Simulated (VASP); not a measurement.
Runs of VASP 6.6.1 on YSb. The structure is cubic, space group Fm-3m (No. 225). Conventional cell: a = 6.190 Å, b = 6.190 Å, c = 6.190 Å, α = 90.00°, β = 90.00°, γ = 90.00°. Sb (site symmetry m-3m) has 6 Y at 3.10 Å as nearest neighbours. Around Y (site symmetry m-3m) lie 6 Sb at 3.10 Å. 

```csv
cell,gap on the mesh (eV),pressure (GPa)
volume scaled by 0.96,none,3.2
volume scaled by 0.94,none,(a)
as given,none,0.5
volume scaled by 0.98,none,1.8
```

Alike in all rows: task single point; level PBE; potentials or basis VASP PAW PBE potentials, release 64 (Sb, Y_sv); no spin polarisation; k mesh 8 × 8 × 8; cutoff (eV) 520; smearing fermi-dirac 0.05 eV.

Problem. Fill in the values left out.

Solution. (a) 4.8.

A k mesh can miss the band edges, and the runs leave out spin-orbit coupling on Sb, Y.

A gap of «none» marks a metal or a gap under the smearing width.

Time and hardware: 4 timed runs behind this (PBE single point; inputs of 2 atoms) needed 15 to 23 s of wall time each, on one MPI rank of AMD EPYC 9R45 (Zen 5). Launch command: `mpirun -np 1 vasp_std > vasp.out`. The hosts were shared, so the times are rough.
